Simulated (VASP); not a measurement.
Runs of VASP 6.6.1 on InTe. It takes space group Fm-3m (No. 225, cubic). Conventional cell: a = 6.379 Å, b = 6.379 Å, c = 6.379 Å, α = 90.00°, β = 90.00°, γ = 90.00°. Te (site symmetry m-3m) has 6 In at 3.19 Å as nearest neighbours. Around In (site symmetry m-3m) lie 6 Te at 3.19 Å. 

| task | level | cell | cutoff (eV) | gap on the mesh (eV) | pressure (GPa) | relaxed volume (Å³/atom) |
| --- | --- | --- | --- | --- | --- | --- |
| single point | RPBE | Fm-3m, 32.44 Å³/atom | 520 | none | 0.0 | - |
| relaxation of cell and atoms | PBE+D4 | relaxed | 600 | none | 0.1 | (a) |
| relaxation of cell and atoms | RPBE | relaxed | 600 | none | 0.0 | 32.41 |
| single point | PBE+D4 | Fm-3m, 29.68 Å³/atom | 520 | none | 0.0 | - |

Alike in all rows: potentials or basis VASP PAW PBE potentials, release 64 (Te, In_d); no spin polarisation; k mesh 8 × 8 × 8; smearing fermi-dirac 0.05 eV.

Problem. Fill in the values left out.

Solution. (a) 29.63.

Caveats: the PAW data sets were made with another functional, which shifts forces and pressure a little (some runs); pairwise dispersion overbinds metals, which lowers pressure and volume (some runs); the volume moved by +11 % from the deposited cell, more than functionals usually miss (some runs).

A k mesh can miss the band edges, and the runs leave out spin-orbit coupling on In, Te.

A gap of «none» marks a metal or a gap under the smearing width.

Wall time of the runs with 2 atoms in the input: PBE+D4 single point, 16 s; RPBE single point, 20 s; RPBE cell relaxation, 29 s; PBE+D4 cell relaxation, 50 s. They ran on one MPI rank of Intel Xeon 6975P-C (Granite Rapids). Launch command: `mpirun -np 1 vasp_std > vasp.out`. The times give a sense of scale, and aren't a controlled comparison. The hosts were shared, so the times are rough.
